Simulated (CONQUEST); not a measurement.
# Cu2O (Cuprite) (Pn-3m) in CONQUEST: a series of runs

The runs below take Cu2O (Cuprite) through equation of state, with PBE.

Program: CONQUEST 1.3. These are calculated values, not measurements. Logs are shortened: lines on timing, memory, paths and dates and some standing lists are left out, and cuts for length are marked.

**1. The structure**

It takes space group Pn-3m (No. 224, cubic). The conventional cell has a = 4.260 Å, b = 4.260 Å, c = 4.260 Å, α = 90.00°, β = 90.00°, γ = 90.00°. Cu (site symmetry -3m) is surrounded by 2 O at 1.84 Å. O (site symmetry -43m) is surrounded by 4 Cu at 1.84 Å.

**2. Equation of state, PBE, 12.11 Å³/atom (volume scaled by 0.94)**

Conquest_input reads:

```
IO.Title Cu2O
IO.Coordinates coords.dat
IO.FractionalAtomicCoords T
IO.Iprint 2
IO.Iprint_init 1
General.NumberOfSpecies 2
General.PseudopotentialType hamann
AtomMove.TypeOfRun static
AtomMove.FullStress T
Grid.PointsAlongX 48
Grid.PointsAlongY 48
Grid.PointsAlongZ 48
DM.SolutionMethod diagon
Diag.MPMesh T
Diag.GammaCentred T
Diag.MPMeshX 6
Diag.MPMeshY 6
Diag.MPMeshZ 6
Diag.kT 0.00183747
minE.SCTolerance 1e-6
SC.MaxIters 100
IO.AtomChargeOutput T
%block ChemicalSpeciesLabel
1 63.550 Cu
2 16.000 O
%endblock
```

coords.dat reads:

```
    7.8858967036     0.0000000000     0.0000000000
    0.0000000000     7.8858967036     0.0000000000
    0.0000000000     0.0000000000     7.8858967036
6
  0.7500000000   0.2500000000   0.2500000000 1 T T T
  0.2500000000   0.7500000000   0.2500000000 1 T T T
  0.7500000000   0.7500000000   0.7500000000 1 T T T
  0.2500000000   0.2500000000   0.7500000000 1 T T T
  0.5000000000   0.5000000000   0.5000000000 2 T T T
  0.0000000000   0.0000000000   0.0000000000 2 T T T
```

Potentials or basis: PseudoDojo NC PBE, SZP, grid of 48 × 48 × 48 points.

Launch:

```bash
Conquest
```

The log of the run:

```text
Simulation cell dimensions:     7.8859 a0 x     7.8859 a0 x     7.8859 a0

      Atomic coordinates (a0)
         Atom         X         Y         Z  Species
            1    5.9144    1.9715    1.9715        1
            2    1.9715    5.9144    1.9715        1
            3    5.9144    5.9144    5.9144        1
            4    1.9715    1.9715    5.9144        1
            5    3.9429    3.9429    3.9429        2
            6    0.0000    0.0000    0.0000        2

         Monkhorst-Pack mesh:   6 x   6 x   6 gamma-centred
        This calculation includes non-local pseudopotentials,
         with a maximum core radius of      7.11619042

    Job title: Cu2O
    Job to be run: static calculation

[... 5 lines left out ...]
      Using Fermi-Dirac smearing

    Integration grid size:     48 x   48 x   48

    Integration grid spacing:  0.164 a0 x 0.164 a0 x 0.164 a0

    Number of species:  2
    --------------------------------------------------------
    |   #  mass (au)  Charge (e)  SF Rad (a0)  NSF  Label  |
    --------------------------------------------------------
    |   1     63.550      19.000        7.393   13  Cu     |
    |   2     16.000       6.000        5.093    9  O      |
    --------------------------------------------------------
          SCF tolerance:                 0.00000100
          SCF iterations:               100

    The functional used will be GGA PBE96

           radial cut-off to be used is taken to be max PAO cut-off radius for this species:    7.116190

           greatest ang. mom. for making density from PAOs:  2

           radial cut-off to be used is taken to be max PAO cut-off radius for this species:    4.914330

           greatest ang. mom. for making density from PAOs:  2
    Minimum blocs/proc is     1728. Maximum blocs/proc is     1728
    set_atom_dens: In set_atomic_density, electrons :      88.000000000000
 matrix_size & matrix_size_padH =           70          70

    Screened ion int: energy:    -682.476493139629 Ha

    new_SC_potl: Starting.  Tolerance:  0.10000E-05

    PulayMixSC: Starting Pulay mixing, A_up =  0.500 A_dn =  0.500
    PulayMixSC: Spin non-polarised calculation.
          Harris-Foulkes Energy            :      -791.571629705620353 Ha
          GroundState Energy (E-(1/2)TS)   :      -791.571685936635731 Ha
          Free Energy (E-TS)               :      -791.571742167651109 Ha
          DFT Total Energy                 :      -790.800850841382498 Ha
          Total number of electrons        :        87.999999999999019
    PulayMixSC: Pulay iteration     1 residual:              0.58277E-02
          Harris-Foulkes Energy            :      -791.435525570777713 Ha
          (TS=0 as O(N) or entropic contribution is negligible)
          DFT Total Energy                 :      -791.115224023019664 Ha
          Total number of electrons        :        88.000018380320313
    PulayMixSC: Pulay iteration     2 residual:              0.33853E-02
          Harris-Foulkes Energy            :      -791.344149516309699 Ha
          (TS=0 as O(N) or entropic contribution is negligible)
          DFT Total Energy                 :      -791.333697120082775 Ha
          Total number of electrons        :        88.000024843736981
    PulayMixSC: Pulay iteration     3 residual:              0.67080E-03
          Harris-Foulkes Energy            :      -791.340395873730245 Ha
          (TS=0 as O(N) or entropic contribution is negligible)
          DFT Total Energy                 :      -791.340115736538451 Ha
          Total number of electrons        :        88.000029776695285
    PulayMixSC: Pulay iteration     4 residual:              0.29626E-03
          Harris-Foulkes Energy            :      -791.340406865743262 Ha
          (TS=0 as O(N) or entropic contribution is negligible)
          DFT Total Energy                 :      -791.340067675060936 Ha
          Total number of electrons        :        88.000037400712543
    PulayMixSC: Pulay iteration     5 residual:              0.12112E-03
          Harris-Foulkes Energy            :      -791.340256555034898 Ha
          (TS=0 as O(N) or entropic contribution is negligible)
          DFT Total Energy                 :      -791.340255196923749 Ha
          Total number of electrons        :        88.000037003453699
    PulayMixSC: Pulay iteration     6 residual:              0.74821E-05
          Harris-Foulkes Energy            :      -791.340256094154483 Ha
          (TS=0 as O(N) or entropic contribution is negligible)
          DFT Total Energy                 :      -791.340255944905266 Ha
          Total number of electrons        :        88.000037048572224
    PulayMixSC: Pulay iteration     7 residual:              0.23597E-05
          Harris-Foulkes Energy            :      -791.340256035606217 Ha
          (TS=0 as O(N) or entropic contribution is negligible)
          DFT Total Energy                 :      -791.340256035476045 Ha
          Total number of electrons        :        88.000037030387659
    PulayMixSC: Pulay iteration     8 residual:              0.79307E-07
    PulayMixSC: Reached SCF tolerance of  0.79307E-07 after      8 iterations
      | Number of electrons      =        88.000037
      |* band energy as 2Tr[K.H] =      -119.629148442739719 Ha
      |  screened ion-ion energy =      -682.476493139628701 Ha
      |  Ha correction           =         6.642327633728175 Ha
      |  XC correction           =         4.123052291204758 Ha
      |* Harris-Foulkes energy   =      -791.340256035606217 Ha
      |* DFT total energy        =      -791.340256035476045 Ha
      |  estimated accuracy      =        -0.000000000130171 Ha

    force: Forces on atoms (Ha/a0)
    force:  Atom   X              Y              Z
    force:     1   0.0000000000   0.0000000000   0.0000000000
    force:     2   0.0000000000   0.0000000000   0.0000000000
    force:     3   0.0000000000   0.0000000000   0.0000000000
    force:     4   0.0000000000   0.0000000000   0.0000000000
    force:     5   0.0000000000  -0.0000000000   0.0000000000
    force:     6   0.0000000000   0.0000000000   0.0000000000

    force: Maximum force :        0.00000000(Ha/a0) on atom         3 in z direction
    force: Force Residual:        0.00000000 Ha/a0
    force: Total stress:        -16.02532722     0.00000000    -0.00000000 GPa
                             0.00000000   -16.02532722     0.00000000
                            -0.00000000     0.00000000   -16.02532722
    force: Average pressure:     16.02532722 GPa

    force: Finished force
    get_E_and_F: Change in energy during last step of electronic optimisation:  0.58548E-07

    BIBLIOGRAPHY: Please consider citing the following references in the conquest.bib file

    CONQUEST:         Bowler2002pt, Miyazaki2004, Nakata2020
    Basis:            Bowler2019
    DM:               Bowler:2006xr
    Pseudopotentials: Hamann2013, Bowler2019
    XC functional:    Perdew1996
```

Wall time 83 s (1 thread of Intel Xeon Platinum 8559C (Emerald Rapids), shared host); peak memory 0.85 GiB.

Results:

* Free energy: -21533.4654 eV
* Pressure: 16.0 GPa
* Band gap on the k mesh: 1.16 eV, direct
* Mulliken charges: Cu +0.31; O -0.62 e

Caveat: the atomic basis is small; Mulliken charges move with the basis; the basis of atomic orbitals isn't converged, which shifts pressures, moduli and gaps.

**3. Equation of state, PBE, 12.37 Å³/atom (volume scaled by 0.96)**

Conquest_input is that of step 2.

Edit coords.dat of step 2 so:

```diff
@@ -1,4 +1,4 @@
-    7.8858967036     0.0000000000     0.0000000000
-    0.0000000000     7.8858967036     0.0000000000
-    0.0000000000     0.0000000000     7.8858967036
+    7.9414330174     0.0000000000     0.0000000000
+    0.0000000000     7.9414330174     0.0000000000
+    0.0000000000     0.0000000000     7.9414330174
 6
```

Potentials or basis: PseudoDojo NC PBE, SZP, grid of 48 × 48 × 48 points.

Launch:

```bash
Conquest
```

Wall time 78 s (1 thread of Intel Xeon Platinum 8559C (Emerald Rapids), shared host); peak memory 0.86 GiB.

It converged, with:

```
Free energy            : -21533.6024 eV
Pressure               : 12.4 GPa
Band gap on the k mesh : 1.10 eV, direct
Mulliken charges       : Cu +0.31; O -0.61 e
```

Caveat: the atomic basis is small; Mulliken charges move with the basis; the basis of atomic orbitals isn't converged, which shifts pressures, moduli and gaps.

**4. Equation of state, PBE, 12.63 Å³/atom (volume scaled by 0.98)**

Conquest_input is that of step 3.

Edit coords.dat of step 3 so:

```diff
@@ -1,4 +1,4 @@
-    7.9414330174     0.0000000000     0.0000000000
-    0.0000000000     7.9414330174     0.0000000000
-    0.0000000000     0.0000000000     7.9414330174
+    7.9962032516     0.0000000000     0.0000000000
+    0.0000000000     7.9962032516     0.0000000000
+    0.0000000000     0.0000000000     7.9962032516
 6
```

Launch:

```bash
Conquest
```

It took 73 s on 1 thread of Intel Xeon Platinum 8559C (Emerald Rapids), shared host; peak memory 0.81 GiB.

It converged, with:

| Item | Value |
| --- | --- |
| Free energy | -21533.7070 eV |
| Pressure | 9.3 GPa |
| Band gap on the k mesh | 1.04 eV, direct |
| Mulliken charges | Cu +0.30; O -0.61 e |

Caveat: the atomic basis is small; Mulliken charges move with the basis; the basis of atomic orbitals isn't converged, which shifts pressures, moduli and gaps.

**5. Equation of state, PBE, 12.88 Å³/atom**

Conquest_input is that of step 4.

Edit coords.dat of step 4 so:

```diff
@@ -1,4 +1,4 @@
-    7.9962032516     0.0000000000     0.0000000000
-    0.0000000000     7.9962032516     0.0000000000
-    0.0000000000     0.0000000000     7.9962032516
+    8.0502332909     0.0000000000     0.0000000000
+    0.0000000000     8.0502332909     0.0000000000
+    0.0000000000     0.0000000000     8.0502332909
 6
```

Launch:

```bash
Conquest
```

Run time: 65 s. Hardware: 1 thread of Intel Xeon Platinum 8559C (Emerald Rapids), shared host; peak memory 0.8 GiB.

It converged, with:

* Free energy: -21533.7836 eV
* Pressure: 6.4 GPa
* Band gap on the k mesh: 0.99 eV, direct
* Mulliken charges: Cu +0.30; O -0.60 e

Caveat: the atomic basis is small; Mulliken charges move with the basis; the basis of atomic orbitals isn't converged, which shifts pressures, moduli and gaps.

**6. Equation of state, PBE, 13.14 Å³/atom (volume scaled by 1.02)**

Conquest_input is that of step 5.

Edit coords.dat of step 5 so:

```diff
@@ -1,4 +1,4 @@
-    8.0502332909     0.0000000000     0.0000000000
-    0.0000000000     8.0502332909     0.0000000000
-    0.0000000000     0.0000000000     8.0502332909
+    8.1035476478     0.0000000000     0.0000000000
+    0.0000000000     8.1035476478     0.0000000000
+    0.0000000000     0.0000000000     8.1035476478
 6
```

Potentials or basis: PseudoDojo NC PBE, SZP, grid of 48 × 48 × 48 points.

Launch:

```bash
Conquest
```

It took 65 s on 1 thread of Intel Xeon Platinum 8559C (Emerald Rapids), shared host; peak memory 0.8 GiB.

Results (log left out):

| Quantity | Value |
| --- | --- |
| Free energy | -21533.8343 eV |
| Pressure | 4.1 GPa |
| Band gap on the k mesh | 0.94 eV, direct |
| Mulliken charges | Cu +0.30; O -0.60 e |

Caveat: the atomic basis is small; Mulliken charges move with the basis; the basis of atomic orbitals isn't converged, which shifts pressures, moduli and gaps.

**7. Equation of state, PBE, 13.40 Å³/atom (volume scaled by 1.04)**

Conquest_input is that of step 6.

Edit coords.dat of step 6 so:

```diff
@@ -1,4 +1,4 @@
-    8.1035476478     0.0000000000     0.0000000000
-    0.0000000000     8.1035476478     0.0000000000
-    0.0000000000     0.0000000000     8.1035476478
+    8.1561695617     0.0000000000     0.0000000000
+    0.0000000000     8.1561695617     0.0000000000
+    0.0000000000     0.0000000000     8.1561695617
 6
```

Launch:

```bash
Conquest
```

Wall time 72 s (1 thread of Intel Xeon Platinum 8559C (Emerald Rapids), shared host); peak memory 0.76 GiB.

Results (log left out):

| Property | Result |
| --- | --- |
| Free energy | -21533.8630 eV |
| Pressure | 1.8 GPa |
| Band gap on the k mesh | 0.89 eV, direct |
| Mulliken charges | Cu +0.30; O -0.59 e |

Caveat: the atomic basis is small; Mulliken charges move with the basis; the basis of atomic orbitals isn't converged, which shifts pressures, moduli and gaps.

**8. Equation of state, PBE, 13.66 Å³/atom (volume scaled by 1.06)**

Conquest_input is that of step 7.

Edit coords.dat of step 7 so:

```diff
@@ -1,4 +1,4 @@
-    8.1561695617     0.0000000000     0.0000000000
-    0.0000000000     8.1561695617     0.0000000000
-    0.0000000000     0.0000000000     8.1561695617
+    8.2081210869     0.0000000000     0.0000000000
+    0.0000000000     8.2081210869     0.0000000000
+    0.0000000000     0.0000000000     8.2081210869
 6
```

Launch:

```bash
Conquest
```

Wall time 63 s (1 thread of Intel Xeon Platinum 8559C (Emerald Rapids), shared host); peak memory 0.76 GiB.

Results (log left out):

- Free energy: -21533.8704 eV
- Pressure: -0.3 GPa
- Band gap on the k mesh: 0.84 eV, direct
- Mulliken charges: Cu +0.29; O -0.59 e

Caveat: the atomic basis is small; Mulliken charges move with the basis; the basis of atomic orbitals isn't converged, which shifts pressures, moduli and gaps.

**9. Equation of state, PBE**

Potentials or basis: PseudoDojo NC PBE, SZP, grid of 48 × 48 × 48 points.

No new run: the results of the series are fitted here.

What came out:

- Equilibrium volume: 13.63 Å³/atom (rough: see the caveat)
- Bulk modulus: 101 GPa (rough)

Energy against volume, from the lowest point:
| volume (Å³/atom) | energy (meV/atom) |
| --- | --- |
| 12.112 | 67.51 |
| 12.369 | 44.67 |
| 12.627 | 27.23 |
| 12.885 | 14.46 |
| 13.142 | 6.01 |
| 13.400 | 1.24 |
| 13.658 | 0.00 |

Caveat: the atomic basis is small; the minimum lies near or beyond the end of the volumes run; the basis of atomic orbitals isn't converged, which shifts pressures, moduli and gaps; the run has no spin polarisation.
